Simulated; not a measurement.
Crystal: P.

```
P
1.0
     1.64774   -5.46504    0.00000
     1.64774    5.46504    0.00000
     0.00000    0.00000    4.54364
P
4
Direct
  0.90414 0.09586 0.58882
  0.09586 0.90414 0.41118
  0.59586 0.40414 0.08882
  0.40414 0.59586 0.91118
```

* Program: an electronic-structure code
* Task: relaxation of cell and atoms
* Functional: LDA
* Potentials or basis: built-in PAW
* Cutoff: 420 eV (not typed: the program's choice for these potentials)
* k mesh: 8 × 8 × 6
* Occupations: fermi-dirac, width 0.05 eV
* Spin: no spin polarisation

At the start: volume 20.46 Å³/atom.

Question: How do energy, volume and symmetry change on relaxing?

Answer: It ends after 10 steps and the volume is 17.21 Å³/atom (-15.9 %); space group Cmce (No. 64, to 0.05 Å).

The path:
| step | energy change (eV) | largest force (eV/Å) | volume (Å³) |
| --- | --- | --- | --- |
| 1 | 0.0000 | 0.1962 | 81.83 |
| 2 | -0.0953 | 0.0918 | 73.09 |
| 3 | -0.1146 | 0.1488 | 67.50 |
| 4 | -0.1372 | 0.0559 | 67.63 |
| 5 | -0.1415 | 0.0132 | 68.40 |
| 6 | -0.1416 | 0.0110 | 68.84 |
| 7 | -0.1417 | 0.0075 | 68.89 |
| 8 | -0.1398 | 0.0072 | 68.89 |
| 9 | -0.1399 | 0.0005 | 68.84 |
| 10 | -0.1398 | 0.0005 | 68.84 |

Final structure:
```
P
1.0
     1.65577   -5.07341    0.00000
     1.65577    5.07341    0.00000
     0.00000    0.00000    4.09739
P
4
Direct
  0.89307 0.10693 0.56945
  0.10693 0.89307 0.43055
  0.60693 0.39307 0.06945
  0.39307 0.60693 0.93055
```

Caveat: the volume moved by over 15 %; the plane-wave basis is chosen anew once the cell has moved, so the energies of steps on either side of that aren't comparable; the PAW data sets come from PBE, with cores solved anew for the run's functional, which leaves a small shift of forces and pressure.

Cost: the LDA cell relaxation behind this (4 atoms in its input) took 56 s of wall time on 2 threads of Intel Xeon at 2.5 GHz (Skylake/Cascade Lake), with a peak memory of 0.41 GiB. Command: `dft run input.yaml --threads 2 --pin off --max-ram 5632MiB --backend cpu --events-out ev --progress --plain --runs-dir out`. The host was shared with other jobs. The program was a development build.
